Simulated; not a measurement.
HfO2 (P4_2/nmc) from a database structure, relaxed with r2SCAN in a plane-wave code: it is tetragonal, P4_2/nmc (No. 137); conventional cell a = 3.577 Å, c = 5.202 Å, 11.09 Å³ an atom. Hf has 8 O at 2.06–2.39 Å; O has 4 Hf at 2.06–2.39 Å. It was then strained (uniaxial along z, other directions held), atoms relaxed again within the symmetry left. Unstrained, HSE06 gives 6.369 eV (Z → Γ, 4×4×4 mesh), and the band edges keep their places in every row. Stress is positive in compression. No magnetic order and no zero-point or thermal motion.

Axes as in this cell:
```yaml
crystal:
  lattice:
    - [3.57669, 0.00000, 0.00000]
    - [0.00000, 3.57669, 0.00000]
    - [0.00000, 0.00000, 5.20222]
  atoms:
    - { symbol: Hf, position: [0.50000, 0.50000, 0.50000] }
    - { symbol: Hf, position: [0.00000, 0.00000, 0.00000] }
    - { symbol: O, position: [0.00000, 0.50000, 0.69621] }
    - { symbol: O, position: [0.50000, 0.00000, 0.80379] }
    - { symbol: O, position: [0.50000, 0.00000, 0.30379] }
    - { symbol: O, position: [0.00000, 0.50000, 0.19621] }
```

```
strain (%)        ε  ΔE_g, HSE06 (eV)  Δσ_zz, r2SCAN (GPa)  Δ(r2SCAN+SOC gap)
      +1.0  +0.0100            +0.012                -2.92             +0.012
      +3.0  +0.0300            +0.040                -7.96             +0.038
      +4.0  +0.0400            +0.062                -9.98             +0.059
```

(1) Fit ΔE_g = a x + b x² to these rows by least squares, with x = ε.

(2) Fit the change of σ_zz in the same way.

(3) Predict the withheld row at +2.0 % (x = +0.0200).

(4) Fit the last column too (unstrained value 5.267 eV), and predict it for the withheld row.

Answers

(1) The normal equations take Σx² = 2.600e-03, Σx³ = 9.200e-05, Σx⁴ = 3.380e-06, ΣxΔE = 3.800e-03 and Σx²ΔE = 1.364e-04, and give a = +0.91 eV, b = +15.6 eV; the largest residual is 0.001 eV.

(2) Δσ_zz = -309.0 x + (1481) x² GPa. The slope, 309 GPa, is C₃₃ in these axes.

(3) ΔE_g ≈ +0.91 × (+0.0200) + (15.6) × (+0.0200)² = +0.024 eV, and Δσ_zz ≈ -5.59 GPa. The runs give +0.022 eV and -5.63 GPa, off by -0.002 eV and -0.04 GPa.

(4) Δ = +0.91 x + (13.7) x² eV, which gives +0.024 eV at x = +0.0200; the run gives +0.022 eV. Its slope is 1.00 of HSE06's.

Only the levels marked +SOC include spin-orbit coupling.

The meshes of the hybrids are coarse, so their gaps aren't converged to the digits shown.

Time and hardware: 15 timed runs behind this (inputs of 6 atoms) needed 6.3 to 57 s of wall time each (median 14 s), on 2 threads of AMD EPYC 7R13 (Zen 3), plus one NVIDIA H100 GPU for 10 of the runs. Among them: r2SCAN single point (5 runs), 8.2 to 11 s each on 2 threads; HSE06 single point (5 runs), 24 to 57 s each on one NVIDIA H100 GPU, with 2 threads. This isn't a like-for-like benchmark. The hosts were shared, so the times are rough. The program was a development build.
